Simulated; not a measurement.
## Notes on ScCuO$_{2}$

```
Cu Sc O
1.0
     3.19855    0.00000    0.00000
    -1.59927    2.77002    0.00000
     0.00000    0.00000   11.33536
Cu Sc O
2 2 4
Direct
  0.33330 0.66670 0.25000
  0.66660 0.33330 0.75000
  0.00000 0.00000 0.00000
  0.00000 0.00000 0.50000
  0.33330 0.66670 0.08953
  0.66660 0.33330 0.58953
  0.33330 0.66670 0.41047
  0.66670 0.33340 0.91047
```

The numbers come from plane-wave PAW DFT: PBEsol, no spin polarisation, 420 eV, 9×9×3 Γ-centred k points, fermi-dirac occupations (width 0.0918 eV). Nothing was relaxed.

Task: Is there a gap, and of what kind?

Result: The gap is 2.32 eV, direct at the points sampled.

Task: What do density and ELF say about some of the short contacts?

Result: Cu–O at 1.82 Å: least valence density 0.88 e/Å³ and ELF 0.25 there. Sc–O at 2.11 Å: least valence density 0.50 e/Å³ and ELF 0.16 there. These are pseudo-fields; inside the PAW spheres they differ from the all-electron ones.

Task: Is the cell too large or too small?

Result: The pressure is -0.5 GPa (compression positive), so with the atoms held at these fractions the cell would first shrink. The principal stresses -1.7, 0.0, 0.0 GPa differ, so its shape would change too.

Task: What is the character of the valence top and the conduction bottom?

Result: Within 0.7 eV of the edges, the states project mainly on Cu d (74 %) and O p (18 %) below the gap and on Sc d (47 %) and Cu s (16 %) above it.

Origin: a database entry at a rescaled volume.

Run time: the run behind this (8 atoms in its input) took 2 min of wall time on one thread (processor not recorded). The program was a development build.
